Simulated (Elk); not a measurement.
MnAu under changes of volume

One of the cells (16.834 Å³/atom); the others are scaled copies at fixed shape and fractional positions:

```
Au Mn
1.0
     3.22900    0.00000    0.00000
     0.00000    3.22900    0.00000
     0.00000    0.00000    3.22900
Au Mn
1 1
Direct
  0.00000 0.00000 0.00000
  0.50000 0.50000 0.50000
```

The cell comes from a database or a generator and needn't be the stable form of this composition.

- Program: Elk 11.2.3 (patched build)
- Functional: PBE
- Potentials or basis: APW+lo converged
- rgkmax: 10
- k mesh: 8 × 8 × 8
- Occupations: fermi-dirac, width 0.05 eV
- Spin: collinear spin, ferromagnetic start
- Seed fields in the spheres: [0.0, 4.0] a.u.

```tsv
volume (Å³/atom)	energy over the lowest point (meV/atom)	moment (μB per cell)
15.513	24.43	3.91
15.843	10.38	3.95
16.173	?	?
16.834	0.00	4.11
17.164	5.14	4.16
17.494	13.85	4.20
```

Task: What does the run at 16.173 Å³/atom give?

Result: Energy over the lowest point 2.23 meV/atom; moment 4.00 μB per cell.

Worked out: A Birch-Murnaghan fit of order 3 (a polynomial in V^(-2/3)) to the other rows has its minimum at 16.57 Å³/atom with B0 = V·E''(V) = 106 GPa and B' = 5.1. It gives 2.05 meV/atom at 16.173 Å³/atom, against the run's 2.23. A straight line through the other rows of the moment, of slope 0.151 μB per Å³/atom, gives 4.01 μB, against the run's 4.00.

Energies are extrapolated to zero smearing.

Caveats: no other magnetic states were tried; some core charge leaks from the spheres.

Cost: 6 timed runs behind this (PBE equation of state; inputs of 2 atoms) needed 3.1 to 3.4 min of wall time each (median 3.2 min), on 4 threads of Arm Neoverse N1. Launch command: `OMP_NUM_THREADS=4 elk`. The hosts were shared with other jobs.
